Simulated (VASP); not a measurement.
CdPS3 under changes of volume

One of the cells (23.260 Å³/atom); the others are scaled copies at fixed shape and fractional positions:

```
CELL_PARAMETERS angstrom
3.14740 1.81715 6.77838
-3.14740 1.81715 6.77838
0.00000 -3.63430 6.77838
ATOMIC_POSITIONS crystal
Cd 0.33414 0.33414 0.33414
Cd 0.66586 0.66586 0.66586
S 0.22695 0.60496 0.91768
S 0.39504 0.08232 0.77305
S 0.08232 0.77305 0.39504
S 0.77305 0.39504 0.08232
S 0.60496 0.91768 0.22695
S 0.91768 0.22695 0.60496
P 0.05530 0.05530 0.05530
P 0.94470 0.94470 0.94470
```

Measurements of this composition are mostly on another form, of space group No. 12.

- Program: VASP 6.6.1
- Functional: PBE
- Potentials or basis: VASP PAW PBE potentials, release 64 (Cd, S, P)
- Cutoff: 520 eV
- k mesh: 5 × 5 × 5
- Occupations: fermi-dirac, width 0.05 eV
- Spin: no spin polarisation

```tsv
volume (Å³/atom)	energy over the lowest point (meV/atom)	pressure (GPa)	gap on the mesh (eV)	largest force (eV/Å)
21.436	?	?	?	?
21.892	24.17	5.3	2.02	0.785
22.348	11.48	3.5	1.94	0.512
23.260	0.00	0.5	1.79	0.030
23.717	0.28	-0.8	1.72	0.190
24.173	4.02	-1.9	1.65	0.389
```

Task: What does the run at 21.436 Å³/atom give?

Result: Energy over the lowest point 42.22 meV/atom; pressure 7.3 GPa; gap on the mesh 2.10 eV; largest force 1.081 eV/Å.

Worked out: A Birch-Murnaghan fit of order 3 (a polynomial in V^(-2/3)) to the other rows has its minimum at 23.45 Å³/atom with B0 = V·E''(V) = 67 GPa and B' = 4.6 at fixed shape and positions, which overstates the stiffness. It gives 42.22 meV/atom at 21.436 Å³/atom, against the run's 42.22, and -dE/dV = 7.4 GPa, against 7.3. A straight line through the other rows of the gap, of slope -3.73 eV per unit of ln V, extrapolates to 2.10 eV, against the run's 2.10.

Energies are extrapolated to zero smearing.

Caveats: an odd mesh through Γ misses points on the zone boundary, where band edges often lie; forces of over 1 eV/Å show positions far from the minimum, so gaps and moduli don't describe the material at rest (some runs). Spin-orbit coupling on Cd is left out.

Time and hardware: 6 timed runs behind this (PBE equation of state; inputs of 10 atoms) took 6.6 to 10 min of wall time each (median 7.5 min), on one MPI rank of AMD EPYC 7R13 (Zen 3). Launch command: `mpirun -np 1 vasp_std > vasp.out`. The hosts were shared with other jobs.
